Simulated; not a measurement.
ScCl, DFT, PBEsol, all-electron LAPW, scalar-relativistic, run on 1 thread of Intel(R) Xeon(R) 6975P-C (Granite Rapids) on a shared host.

The cell is COD entry 4343683, as deposited and not checked against the literature; nothing was relaxed. The listed cell was then made from it by scaling, straining or moving an atom.

Command: `dft run input.yaml --threads 1 --pin off --max-ram 4096MiB --backend cpu --events-out ev --progress --plain --runs-dir out`

```yaml
crystal:
  lattice:
    - [1.8355598089, 1.1089675222, 8.9307207003]
    - [-1.6374418247, 1.0742375058, 8.895990684]
    - [0.0689819157, -1.9161051281, 8.8832786157]
  atoms:
    - { symbol: Sc, position: [0.2137, 0.2137, 0.2137] }
    - { symbol: Sc, position: [0.7863, 0.7863, 0.7863] }
    - { symbol: Cl, position: [0.3914, 0.3914, 0.3914] }
    - { symbol: Cl, position: [0.6086, 0.6086, 0.6086] }
kpoints:
  mp_grid: { grid: [10, 10, 10] }
  band_path:
    path:
      - [0.0, 0.0, 0.0]
      - [-0.5, -0.5, -0.5]
      - [0.5, 0.0, 0.0]
      - [0.0, 0.0, 0.0]
      - [0.0, 0.0, 0.5]
      - [0.0, -0.5, 0.0]
      - [0.0, 0.0, 0.0]
      - [0.5, 0.0, 0.5]
      - [-0.5, -0.5, 0.0]
    npoints: 5
scf:
  occupations: { method: fermi_dirac, width: 0.02 }
hamiltonian:
  xc: pbesol
  pseudopotentials: { kind: all_electron, lapw: { basis_error: 0.001 } }
output:
  forces: true
  stress: true
  eigenvalues: true
```

(1) How large is the problem that the program sets up?

(2) Estimate the wall time and the peak memory.

Answers

(1) 504 irreducible k-points, 743 plane waves at Γ, 32 bands.

(2) 2.6 min of wall time for 12 SCF iterations, with a peak of 2.2 GiB. Times on shared machines scatter by tens of per cent.
